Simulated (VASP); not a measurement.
# CaGe2 (R-3m) in VASP: reference runs, part 2 of 2

VASP 6.6.1. Earlier steps stand in the parts before.

### 3 Single point, PBE (atoms moved at random, drawn with an rms of 0.05 Å)

Input file INCAR:

```
SYSTEM = CaGe2
PREC = Accurate ; ENCUT = 520
EDIFF = 1E-7 ; ISMEAR = -1
SIGMA = 0.05 ; LREAL = .FALSE.
LASPH = .TRUE. ; NELM = 100
ALGO = Normal ; ISIF = 2
LWAVE = .FALSE. ; LCHARG = .FALSE.
GGA = PE ; NBANDS = 26
```

Input file KPOINTS:

```
regular mesh
0
G
  8 8 8
  0 0 0
```

Input file POSCAR:

```
CaGe2
1.0
    1.9876862757      1.1475912063      5.2476105900
   -1.9876862757      1.1475912063      5.2476105900
    0.0000000000     -2.2951824126      5.2476105900
Ge Ca
2 1
Direct
    0.1997430000      0.2138820000      0.1897680000
    0.7976520000      0.8048230000      0.8004530000
    0.0017460000      0.0016750000     -0.0001070000
```

Potentials or basis: VASP PAW PBE potentials, release 64 (Ge_d, Ca_sv).

Command:

```console
$ cat potpaw_PBE.64/Ge_d/POTCAR potpaw_PBE.64/Ca_sv/POTCAR > POTCAR
$ mpirun -np 1 vasp_std > vasp.out
```

Wall time 14 min (1 thread of Intel Xeon Platinum 8488C (Sapphire Rapids), shared host); peak memory 0.64 GiB.

The run converged. Its results:

| Quantity | Value |
| --- | --- |
| Free energy | -12.3979 eV |
| Pressure | 1.7 GPa |
| Largest force | 0.584 eV/Å |
| Band gap on the k mesh | none (metal or under the smearing width) |

Forces in eV/Å, atoms in the order of the input:
```
Ge   0.138 -0.293  0.486
Ge  -0.090  0.260 -0.484
Ca  -0.047  0.033 -0.002
```

Stress tensor (GPa, compression positive):
```
 2.04 -0.18  0.15
-0.18  1.13 -0.37
 0.15 -0.37  1.90
```

Levels at points of the mesh, in eV from the Fermi level:
| k point | band 16 | band 17 | band 18 | band 19 | band 20 | band 21 | band 22 | band 23 |
| --- | --- | --- | --- | --- | --- | --- | --- | --- |
| (0.00, 0.00, 0.00) | -4.99 | -2.45 | -1.05 | -0.84 | 0.88 | 2.79 | 2.79 | 3.06 |
| (0.50, 0.00, 0.00) | -7.89 | -2.66 | -2.39 | -1.82 | -0.03 | 0.55 | 3.90 | 4.03 |
| (0.00, 0.50, 0.00) | -7.98 | -2.64 | -2.37 | -1.86 | -0.01 | 0.59 | 3.91 | 4.03 |
| (0.00, 0.00, 0.50) | -7.73 | -2.71 | -2.44 | -1.74 | -0.07 | 0.51 | 3.92 | 4.02 |
| (0.50, 0.50, 0.00) | -7.78 | -3.72 | -2.21 | -1.95 | 0.13 | 2.14 | 2.86 | 3.86 |
| (0.50, 0.00, 0.50) | -8.05 | -3.62 | -2.14 | -2.05 | 0.19 | 2.16 | 2.92 | 3.82 |
| (0.00, 0.50, 0.50) | -7.95 | -3.66 | -2.17 | -2.01 | 0.17 | 2.16 | 2.90 | 3.83 |
| (0.50, 0.50, 0.50) | -6.38 | -0.61 | -0.37 | 0.04 | 1.42 | 1.47 | 1.53 | 1.57 |

### 4 Equation of state, PBE, 22.50 Å³/atom (volume scaled by 0.94)

Input file INCAR:

```
PREC = Accurate
ENCUT = 520
EDIFF = 1E-7
ISMEAR = -1
SIGMA = 0.05
LREAL = F
LASPH = T
NELM = 100
ALGO = Normal
ISIF = 2
LWAVE = F
LCHARG = F
GGA = PE
NBANDS = 26
```

Input file KPOINTS:

```
Automatic mesh
0
Gamma
  8 8 8
```

Input file POSCAR:

```
CaGe2
1.0
    1.9471098642      1.1241644042      5.1404864379
   -1.9471098642      1.1241644042      5.1404864379
    0.0000000000     -2.2483288084      5.1404864379
Ge Ca
2 1
Direct
    0.2014760000      0.2014760000      0.2014760000
    0.7985240000      0.7985240000      0.7985240000
    0.0000000000      0.0000000000      0.0000000000
```

Command:

```console
$ cat potpaw_PBE.64/Ge_d/POTCAR potpaw_PBE.64/Ca_sv/POTCAR > POTCAR
$ mpirun -np 1 vasp_std > vasp.out
```

It took 2.9 min on 1 thread of Intel Xeon Platinum 8488C (Sapphire Rapids), shared host; peak memory 0.3 GiB.

Results (log left out):

| Quantity | Value |
| --- | --- |
| Free energy | -12.3292 eV |
| Pressure | 5.5 GPa |
| Largest force | 0.376 eV/Å |
| Band gap on the k mesh | none (metal or under the smearing width) |

### 5 Equation of state, PBE, 22.98 Å³/atom (volume scaled by 0.96)

Input file INCAR:

```
SYSTEM = CaGe2
PREC = Accurate
ENCUT = 520
EDIFF = 1E-7
ISMEAR = -1
SIGMA = 0.05
LREAL = .False.
LASPH = .True.
NELM = 100
ALGO = Normal
ISIF = 2
LWAVE = .False.
LCHARG = .False.
GGA = PE
NBANDS = 26
```

Input file KPOINTS:

```
Automatic mesh
0
Gamma
  8 8 8
  0 0 0
```

Input file POSCAR:

```
CaGe2
1.0
    1.9608223572      1.1320813157      5.1766882394
   -1.9608223572      1.1320813157      5.1766882394
    0.0000000000     -2.2641626315      5.1766882394
Ge Ca
2 1
Direct
    0.2014760000      0.2014760000      0.2014760000
    0.7985240000      0.7985240000      0.7985240000
    0.0000000000      0.0000000000      0.0000000000
```

Command:

```console
$ cat potpaw_PBE.64/Ge_d/POTCAR potpaw_PBE.64/Ca_sv/POTCAR > POTCAR
$ mpirun -np 1 vasp_std > vasp.out
```

Wall time 2.4 min (1 thread of Intel Xeon Platinum 8488C (Sapphire Rapids), shared host); peak memory 0.3 GiB.

Results (log left out):

```
Free energy            : -12.3717 eV
Pressure               : 3.9 GPa
Largest force          : 0.304 eV/Å
Band gap on the k mesh : none (metal or under the smearing width)
```

### 6 Equation of state, PBE, 23.46 Å³/atom (volume scaled by 0.98)

Input file INCAR:

```
PREC = Accurate
ENCUT = 520
EDIFF = 1E-7
ISMEAR = -1
SIGMA = 0.05
LREAL = False
LASPH = True
NELM = 80
ALGO = Normal
ISIF = 2
LWAVE = False
LCHARG = False
GGA = PE
NBANDS = 26
```

Input file KPOINTS:

```
Automatic mesh
0
Gamma
  8 8 8
```

Input file POSCAR:

```
CaGe2
1.0
    1.9743456974      1.1398890198      5.2123906658
   -1.9743456974      1.1398890198      5.2123906658
    0.0000000000     -2.2797780396      5.2123906658
Ge Ca
2 1
Direct
    0.2014760000      0.2014760000      0.2014760000
    0.7985240000      0.7985240000      0.7985240000
    0.0000000000      0.0000000000      0.0000000000
```

Potentials or basis: VASP PAW PBE potentials, release 64 (Ge_d, Ca_sv).

Command:

```console
$ cat potpaw_PBE.64/Ge_d/POTCAR potpaw_PBE.64/Ca_sv/POTCAR > POTCAR
$ mpirun -np 1 vasp_std > vasp.out
```

Run time: 2.6 min. Hardware: 1 thread of Intel Xeon Platinum 8488C (Sapphire Rapids), shared host; peak memory 0.31 GiB.

It converged, with:

```
Free energy            : -12.4012 eV
Pressure               : 2.6 GPa
Largest force          : 0.237 eV/Å
Band gap on the k mesh : none (metal or under the smearing width)
```

### 7 Equation of state, PBE, 24.42 Å³/atom (volume scaled by 1.02)

Input file INCAR:

```
PREC     = Accurate       # precision mode
ENCUT    = 520            # plane-wave cutoff, eV
EDIFF    = 1E-7           # SCF threshold, eV
ISMEAR   = -1             # smearing method
SIGMA    = 0.05           # smearing width, eV
LREAL    = False          # projectors in reciprocal space
LASPH    = True           # aspherical terms in the spheres
NELM     = 80             # most SCF steps
ALGO     = Normal         # electronic algorithm
ISIF     = 2              # what is computed and relaxed
LWAVE    = False          # write WAVECAR
LCHARG   = False          # write CHGCAR
GGA      = PE             # functional
NBANDS   = 26             # bands
```

KPOINTS is that of step 6.

Input file POSCAR:

```
CaGe2
1.0
    2.0008501446      1.1551913696      5.2823639908
   -2.0008501446      1.1551913696      5.2823639908
    0.0000000000     -2.3103827391      5.2823639908
Ge Ca
2 1
Direct
    0.2014760000      0.2014760000      0.2014760000
    0.7985240000      0.7985240000      0.7985240000
    0.0000000000      0.0000000000      0.0000000000
```

Command:

```console
$ cat potpaw_PBE.64/Ge_d/POTCAR potpaw_PBE.64/Ca_sv/POTCAR > POTCAR
$ mpirun -np 1 vasp_std > vasp.out
```

Run time: 3 min. Hardware: 1 thread of Intel Xeon Platinum 8488C (Sapphire Rapids), shared host; peak memory 0.38 GiB.

It converged, with:

```
Free energy            : -12.4266 eV
Pressure               : 0.3 GPa
Largest force          : 0.116 eV/Å
Band gap on the k mesh : none (metal or under the smearing width)
```

### 8 Equation of state, PBE, 24.90 Å³/atom (volume scaled by 1.04)

Input file INCAR:

```
PREC = Accurate
ENCUT = 520
EDIFF = 1E-7
ISMEAR = -1
SIGMA = 0.05
LREAL = False
LASPH = True
NELM = 80
ALGO = Normal
ISIF = 2
LWAVE = False
LCHARG = False
GGA = PE
NBANDS = 26
```

KPOINTS is that of step 7.

Input file POSCAR:

```
CaGe2
1.0
    2.0138430421      1.1626928224      5.3166660168
   -2.0138430421      1.1626928224      5.3166660168
    0.0000000000     -2.3253856448      5.3166660168
Ge Ca
2 1
Direct
    0.2014760000      0.2014760000      0.2014760000
    0.7985240000      0.7985240000      0.7985240000
    0.0000000000      0.0000000000      0.0000000000
```

Command:

```console
$ cat potpaw_PBE.64/Ge_d/POTCAR potpaw_PBE.64/Ca_sv/POTCAR > POTCAR
$ mpirun -np 1 vasp_std > vasp.out
```

Run time: 3.2 min. Hardware: 1 thread of Intel Xeon Platinum 8488C (Sapphire Rapids), shared host; peak memory 0.38 GiB.

The run converged. Its results:

* Free energy: -12.4249 eV
* Pressure: -0.7 GPa
* Largest force: 0.057 eV/Å
* Band gap on the k mesh: none (metal or under the smearing width)

### 9 Equation of state, PBE, 25.38 Å³/atom (volume scaled by 1.06)

Edit INCAR of step 8 so:

```diff
@@ -7,3 +7,3 @@
 LASPH = True
-NELM = 80
+NELM = 60
 ALGO = Normal
```

KPOINTS is that of step 8.

Input file POSCAR:

```
CaGe2
1.0
    2.0266704137      1.1700987088      5.3505310446
   -2.0266704137      1.1700987088      5.3505310446
    0.0000000000     -2.3401974177      5.3505310446
Ge Ca
2 1
Direct
    0.2014760000      0.2014760000      0.2014760000
    0.7985240000      0.7985240000      0.7985240000
    0.0000000000      0.0000000000      0.0000000000
```

Potentials or basis: VASP PAW PBE potentials, release 64 (Ge_d, Ca_sv).

Command:

```console
$ cat potpaw_PBE.64/Ge_d/POTCAR potpaw_PBE.64/Ca_sv/POTCAR > POTCAR
$ mpirun -np 1 vasp_std > vasp.out
```

It took 3.8 min on 1 thread of Intel Xeon Platinum 8488C (Sapphire Rapids), shared host; peak memory 0.38 GiB.

The run converged. Its results:

| Property | Result |
| --- | --- |
| Free energy | -12.4151 eV |
| Pressure | -1.6 GPa |
| Band gap on the k mesh | none (metal or under the smearing width) |

### 10 Equation of state, PBE

Potentials or basis: VASP PAW PBE potentials, release 64 (Ge_d, Ca_sv).

This step only gathers the single runs of the series.

What came out:

| Item | Value |
| --- | --- |
| Equilibrium volume | 24.57 Å³/atom |
| Bulk modulus at fixed shape and positions | 51 GPa |
| Pressure derivative of the bulk modulus | 5.0 |

Energy against volume, from the lowest point:
```csv
volume (Å³/atom),energy (meV/atom)
22.504,32.45
22.983,18.29
23.461,8.45
23.940,2.50
24.419,0.00
24.898,0.56
25.377,3.83
```

Caveat: the cell was scaled at fixed shape and fractional positions, which overstates the stiffness of a crystal with free parameters, most of all of layers and chains.

### 11 Overview

| task | cell | gap on the mesh (eV) | pressure (GPa) | largest force (eV/Å) |
| --- | --- | --- | --- | --- |
| single point | as given | none | 1.3 | 0.18 |
| single point | atoms moved at random, drawn with an rms of 0.05 Å | none | 1.7 | 0.58 |
| equation of state | as given | - | - | - |

Alike in all rows: level PBE; potentials or basis VASP PAW PBE potentials, release 64 (Ge_d, Ca_sv); no spin polarisation; k mesh 8 × 8 × 8; cutoff (eV) 520; smearing fermi-dirac 0.05 eV.

Caveats: the cell was scaled at fixed shape and fractional positions, which overstates the stiffness of a crystal with free parameters, most of all of layers and chains (some runs).

Absolute energies hang on the potentials; compare differences alone.
